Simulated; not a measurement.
Sensitivity of the gradients in TiO2 with phosphorus replacing Ti to the input

This input was run with an electronic-structure code:

```yaml
crystal:
  lattice:
    - [4.5922, 4.5922, 0.0]
    - [-4.5922, 4.5922, 0.0]
    - [0.0, 0.0, 8.8722]
  atoms:
    - { symbol: P, position: [0.0, 0.0, 0.0003448632], spin: 1.0 }
    - { symbol: Ti, position: [0.0, 0.0, 0.3331473058] }
    - { symbol: Ti, position: [0.0, 0.0, 0.6675926147] }
    - { symbol: Ti, position: [0.5, 0.5, 0.0004443205] }
    - { symbol: Ti, position: [0.5, 0.5, 0.3328842709] }
    - { symbol: Ti, position: [0.5, 0.5, 0.6679823098] }
    - { symbol: Ti, position: [0.5, 0.0, 0.1659457574] }
    - { symbol: Ti, position: [0.5, 0.0, 0.5005838675] }
    - { symbol: Ti, position: [0.5, 0.0, 0.8352332137] }
    - { symbol: Ti, position: [0.0, 0.5, 0.1624856283] }
    - { symbol: Ti, position: [0.0, 0.5, 0.5004239768] }
    - { symbol: Ti, position: [0.0, 0.5, 0.8382477317] }
    - { symbol: O, position: [0.2872790705, 0.0, 0.0003425665] }
    - { symbol: O, position: [0.3023319061, 0.0, 0.3325495529] }
    - { symbol: O, position: [0.3022969657, 0.0, 0.6682103551] }
    - { symbol: O, position: [0.8023323026, 0.5, 0.0003206966] }
    - { symbol: O, position: [0.8058562045, 0.5, 0.3297738949] }
    - { symbol: O, position: [0.8058511636, 0.5, 0.670902144] }
    - { symbol: O, position: [0.5, 0.3036205661, 0.1668911855] }
    - { symbol: O, position: [0.5, 0.3040367937, 0.5003527509] }
    - { symbol: O, position: [0.5, 0.3036273665, 0.8338119963] }
    - { symbol: O, position: [0.0, 0.8201402805, 0.1435738489] }
    - { symbol: O, position: [0.0, 0.8026201787, 0.5002752449] }
    - { symbol: O, position: [0.0, 0.8201593316, 0.8571005302] }
    - { symbol: O, position: [0.7127209295, 0.0, 0.0003425665] }
    - { symbol: O, position: [0.6976680939, 0.0, 0.3325495529] }
    - { symbol: O, position: [0.6977030343, 0.0, 0.6682103551] }
    - { symbol: O, position: [0.1976676974, 0.5, 0.0003206966] }
    - { symbol: O, position: [0.1941437955, 0.5, 0.3297738949] }
    - { symbol: O, position: [0.1941488364, 0.5, 0.670902144] }
    - { symbol: O, position: [0.5, 0.6963794339, 0.1668911855] }
    - { symbol: O, position: [0.5, 0.6959632063, 0.5003527509] }
    - { symbol: O, position: [0.5, 0.6963726335, 0.8338119963] }
    - { symbol: O, position: [0.0, 0.1798597195, 0.1435738489] }
    - { symbol: O, position: [0.0, 0.1973798213, 0.5002752449] }
    - { symbol: O, position: [0.0, 0.1798406684, 0.8571005302] }
magnetization:
  spin_polarized: true
kpoints:
  mp_grid: { grid: [3, 3, 2] }
scf:
  occupations: { method: fermi_dirac, width: 0.01 }
hamiltonian:
  xc: pbesol
  pseudopotentials: { kind: paw }
output:
  forces: true
  stress: true
  populations: true
  efg:
    quadrupole_moments_barn: { Ti: 0.247, O: -0.02558 }
    contact_densities: true
  write_density: true
  write_potential: true
  elf: true
  volumetric_format: npy
```

It converged. Of its output the block on the nuclei alone is shown, without the SCF iterations, energies, forces and stress (one atom of each set, the first 14 sets):

```
--- PAW observables at the nuclei: V_zz in 10²¹ V/m², potentials from the cell's mean, atoms counted from 1 ---
  atom   1  P  V_zz =    +4.056643   η = 0.0644   by run symmetry: allowed
            electrostatic potential = -1490.631228 V   contact ρ = 15951.790682 e/Å³   contact ρ_s (e/Å³): all electrons +0.935755, valence +0.921789
  atom   2  Ti V_zz =    +3.797891   η = 0.2833   by run symmetry: allowed   C_q = +22.6827 MHz
            electrostatic potential = -2526.641996 V   contact ρ = 56644.166525 e/Å³   contact ρ_s (e/Å³): all electrons +0.024609, valence +0.278524
  atom   3  Ti V_zz =    +3.815415   η = 0.2749   by run symmetry: allowed   C_q = +22.7873 MHz
            electrostatic potential = -2526.641616 V   contact ρ = 56644.148527 e/Å³   contact ρ_s (e/Å³): all electrons +0.023879, valence +0.280385
  atom   4  Ti V_zz =    -1.239305   η = 0.0524   by run symmetry: allowed   C_q = -7.4017 MHz
            electrostatic potential = -2526.872005 V   contact ρ = 56645.251888 e/Å³   contact ρ_s (e/Å³): all electrons -0.025619, valence +0.062174
  atom   5  Ti V_zz =    -1.837849   η = 0.4852   by run symmetry: allowed   C_q = -10.9764 MHz
            electrostatic potential = -2526.769472 V   contact ρ = 56645.253574 e/Å³   contact ρ_s (e/Å³): all electrons -0.011801, valence +0.048579
  atom   6  Ti V_zz =    -1.838795   η = 0.4895   by run symmetry: allowed   C_q = -10.9821 MHz
            electrostatic potential = -2526.769786 V   contact ρ = 56645.252746 e/Å³   contact ρ_s (e/Å³): all electrons -0.011944, valence +0.048887
  atom   7  Ti V_zz =    +0.158577   η = 0.3115   by run symmetry: allowed   C_q = +0.9471 MHz
            electrostatic potential = -2526.749674 V   contact ρ = 56644.361527 e/Å³   contact ρ_s (e/Å³): all electrons -0.014662, valence -0.002448
  atom   8  Ti V_zz =    -1.163198   η = 0.4289   by run symmetry: allowed   C_q = -6.9471 MHz
            electrostatic potential = -2526.706194 V   contact ρ = 56645.193714 e/Å³   contact ρ_s (e/Å³): all electrons +0.033658, valence +0.038348
  atom   9  Ti V_zz =    +0.177648   η = 0.4066   by run symmetry: allowed   C_q = +1.0610 MHz
            electrostatic potential = -2526.748860 V   contact ρ = 56644.352484 e/Å³   contact ρ_s (e/Å³): all electrons -0.014600, valence -0.002329
  atom  10  Ti V_zz =    +6.923582   η = 0.3816   by run symmetry: allowed   C_q = +41.3506 MHz
            electrostatic potential = -2526.637428 V   contact ρ = 56644.006327 e/Å³   contact ρ_s (e/Å³): all electrons -0.043995, valence +0.095921
  atom  11  Ti V_zz =    +1.595810   η = 0.9440   by run symmetry: allowed   C_q = +9.5309 MHz
            electrostatic potential = -2526.656725 V   contact ρ = 56645.207028 e/Å³   contact ρ_s (e/Å³): all electrons +0.067250, valence +0.176001
  atom  12  Ti V_zz =    +6.931922   η = 0.3803   by run symmetry: allowed   C_q = +41.4004 MHz
            electrostatic potential = -2526.637604 V   contact ρ = 56644.005538 e/Å³   contact ρ_s (e/Å³): all electrons -0.044360, valence +0.096050
  atom  13  O  V_zz =    +9.902946   η = 0.3804   by run symmetry: allowed   C_q = -6.1252 MHz
            electrostatic potential = -623.875200 V   contact ρ = 2143.816407 e/Å³   contact ρ_s (e/Å³): all electrons +0.039430, valence +0.038647
  atom  14  O  V_zz =    -2.245065   η = 0.9178   by run symmetry: allowed   C_q = +1.3886 MHz
            electrostatic potential = -624.017549 V   contact ρ = 2143.874779 e/Å³   contact ρ_s (e/Å³): all electrons -0.004108, valence -0.007919
```

Q: Can these gradients be trusted, and how do they compare with a run on standard settings?

A: As results of these settings, within the limits told below. Against the standard input the change is `hamiltonian.xc`: pbe → pbesol. A site carries the number of its first atom; V_zz in 10²¹ V/m².

| site | atom | V_zz standard | η standard | V_zz here | η here |
| --- | --- | --- | --- | --- | --- |
| P | 1 | 4.10 | 0.06 | 4.06 | 0.06 |
| Ti3 | 3 | 3.83 | 0.33 | 3.82 | 0.27 |
| Ti9 | 9 | 0.12 | 0.30 | 0.18 | 0.41 |
| Ti10 | 10 | 7.05 | 0.40 | 6.92 | 0.38 |
| O13 | 13 | 10.11 | 0.39 | 9.90 | 0.38 |
| O14 | 14 | -2.40 | 0.89 | -2.25 | 0.92 |
| O16 | 16 | 2.31 | 0.86 | 2.20 | 0.81 |
| O17 | 17 | 1.90 | 0.65 | 1.79 | 0.57 |
| O18 | 18 | 1.90 | 0.64 | 1.79 | 0.57 |
| O19 | 19 | -2.47 | 0.88 | -2.30 | 0.92 |
| O20 | 20 | 2.17 | 0.93 | 2.05 | 0.88 |
| O22 | 22 | 10.17 | 0.58 | 9.93 | 0.57 |

The largest change of V_zz is on O22, from 10.17 to 9.93. In per cent, |V_zz| changes by -1 on P, -2 to 0 on Ti, -7 to -2 on O (all sites that start above 2). The table leaves out 9 of the 21 sites, with |V_zz| up to 7.06; their tensors move by 0.16 at most along any direction. The statements above cover all sites. Its pressure is -7 GPa, against 0 GPa in the reference run.

On the reference run: The defect repeats with the cell of 36 atoms, so it feels its images: sites between two images don't show the values beside a lone defect, and zeros or small values of η there can come from the images' arrangement. O and Ti carry a gradient in the pure host already, so the values there aren't the defect's effect alone. The centre was started off its lattice site, so that it could distort. The defect cell has no gap above 0.1 eV on its mesh, so the values can hang on the smearing and the k-mesh. The run lost most of its start moments on P; a state with other moments may lie lower.

Timing: of two timed runs behind this (inputs of 36 atoms), the shorter needed 3.2 min of wall time and the longer 8.5 min, on 4 threads of Arm Neoverse V1 or Arm Neoverse V2. Launch command: `dft run input.yaml --threads 4 --pin off --max-ram 10240MiB --backend cpu --events-out ev --progress --plain --runs-dir out`. The machines were shared, and the program was a development build.
